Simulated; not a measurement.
Sr under changes of volume

One of the cells (56.319 Å³/atom); the others are scaled copies at fixed shape and fractional positions:

```
Sr
1.0
     0.00000    3.04235    3.04235
     3.04235    0.00000    3.04235
     3.04235    3.04235    0.00000
Sr
1
Direct
  0.00000 0.00000 0.00000
```

```yaml
Program: an electronic-structure code
Functional: r2SCAN
Potentials_or_basis: all-electron LAPW, scalar-relativistic
Cutoff: 69 eV (chosen from the basis error)
Basis_error_allowed: 0.001 eV/atom
k_mesh: 8 × 8 × 8
Occupations: fermi-dirac, width 0.05 eV
Spin: no spin polarisation
```

```csv
volume (Å³/atom),energy over the lowest point (meV/atom),pressure (GPa)
52.940,8.61,0.9
54.067,3.93,0.6
55.193,1.08,0.3
56.319,0.00,0.1
57.446,0.55,-0.2
58.572,2.63,-0.4
59.698,?,?
```

Problem. What does the run at 59.698 Å³/atom give?

Solution. Energy over the lowest point 6.10 meV/atom; pressure -0.6 GPa.

Worked out: A Birch-Murnaghan fit of order 3 (a polynomial in V^(-2/3)) to the other rows has its minimum at 56.50 Å³/atom with B0 = V·E''(V) = 11.6 GPa (rough, since the energies scatter). It gives 6.16 meV/atom at 59.698 Å³/atom, against the run's 6.10, and -dE/dV = -0.6 GPa, against -0.6.

Energies are extrapolated to zero smearing.

The runs don't all hold the same shells in valence.

Timing: 7 timed runs behind this (r2SCAN single point) took 1.8 to 2.6 s of wall time each (median 2.3 s), on one thread of AMD EPYC 7R43 (Zen 3). Launch command: `dft run input.yaml --threads 1 --pin off --max-ram 3072MiB --backend cpu --events-out ev --progress --plain --runs-dir out`. The hosts were shared, so the times are rough. The program was a development build.
